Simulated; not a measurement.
Varying the input for NbH$_{2}$

The reference input for the program (plane-wave DFT with PAW):

```yaml
crystal:
  lattice:
    - [0.0, 2.2815, 2.2815]
    - [2.2815, 0.0, 2.2815]
    - [2.2815, 2.2815, 0.0]
  atoms:
    - { symbol: Nb, position: [0.0, 0.0, 0.0] }
    - { symbol: H, position: [0.25, 0.25, 0.25] }
    - { symbol: H, position: [0.75, 0.75, 0.75] }
basis:
  ecutwfc: 420
kpoints:
  mp_grid: { grid: [6, 6, 6] }
hamiltonian:
  xc: pbe
scf:
  occupations: { method: gaussian, width: 0.1 }
output:
  forces: true
  stress: true
  eigenvalues: true
```

Command:

```bash
dft run input.yaml --threads 1 --pin off --max-ram 1331MiB --backend cpu --events-out ev --progress --plain --runs-dir out
```

The run converges in 6 SCF iterations on 16 irreducible k-points: pressure -0.64 GPa, no gap.

These settings were drawn at random to show what each does; none of the numbers is a converged property of the crystal. Each trial's input is given as a difference from the reference's; energies are extrapolated to zero smearing where there is one, and pressure is positive in compression. Charged cells sit in a uniform background, and their pressures hang on that convention.

Trial 1:

```diff
 hamiltonian:
+  hubbard: { sites: [{ species: Nb, l: d, u_eff: 7.4 }] }
+accuracy: high
```

The run converges in 39 SCF iterations on 16 irreducible k-points: pressure 16.33 GPa, no gap. It warns that the count of filled bands differs between k-points. Under a U the state reached may not be the lowest.

Trial 2:

```diff
+total_charge: 0.5
```

The run converges in 7 SCF iterations on 16 irreducible k-points: pressure 16.53 GPa (with the neutralising background of the charged cell), no gap.

Trial 3 (origin moved):

```diff
 crystal:
   atoms:
-    - { symbol: Nb, position: [0.0, 0.0, 0.0] }
-    - { symbol: H, position: [0.25, 0.25, 0.25] }
-    - { symbol: H, position: [0.75, 0.75, 0.75] }
+    - { symbol: Nb, position: [0.642, 0.012, 0.132] }
+    - { symbol: H, position: [0.892, 0.262, 0.382] }
+    - { symbol: H, position: [1.392, 0.762, 0.882] }
 scf:
-  occupations: { method: gaussian, width: 0.1 }
+  occupations: { method: methfessel_paxton, width: 0.043 }
+magnetization:
+  spin_polarized: true
+  initial_magnetization: 4.0
+  spin_locking: { lock_magnetization: hard }
```

The run converges in 11 SCF iterations on 16 irreducible k-points: energy 2.18 eV per atom above the reference, pressure 57.61 GPa, no gap, cell moment 4.00 μB. It warns that an atom started with the most moment that its open shells hold, not with the one typed; that the state wasn't tested for a lower one; that the SCF threshold is loose for the stress.

Trial 4:

```diff
 basis:
-  ecutwfc: 420
+  ecutwfc: "20 Ry"
```

The run converges in 6 SCF iterations on 16 irreducible k-points: energy 76.0 meV per atom above the reference, pressure -0.44 GPa, no gap. It warns that the cutoff lies under the recommended one, 420 eV for these potentials.

Trial 5:

```diff
 basis:
-  ecutwfc: 420
+  ecutwfc: 360
 scf:
+  lower_state_search: "off"
+  mixing: { algorithm: anderson }
+  initial_density: { chi_scale: 0, normalization: atom }
+  max_iter: 67
```

The run converges in 7 SCF iterations on 16 irreducible k-points: energy 4.42 meV per atom above the reference, pressure -0.54 GPa, no gap. It warns that the cutoff lies under the recommended one, 420 eV for these potentials.

Trial 6:

```diff
 kpoints:
-  mp_grid: { grid: [6, 6, 6] }
+  mp_grid: { grid: [4, 4, 4] }
 scf:
-  occupations: { method: gaussian, width: 0.1 }
+  occupations: { method: methfessel_paxton, width: 0.34 }
```

The run converges in 6 SCF iterations on 8 irreducible k-points: energy 72.9 meV per atom above the reference, pressure 1.63 GPa, no gap.

Wall-clock times with 3 atoms in the input: PBE single point (6 runs), 1.3 to 5 s each; PBE+U single point, 14 s. They ran on one thread (processor not recorded). The times give a sense of scale, and aren't a controlled comparison. The program was a development build.
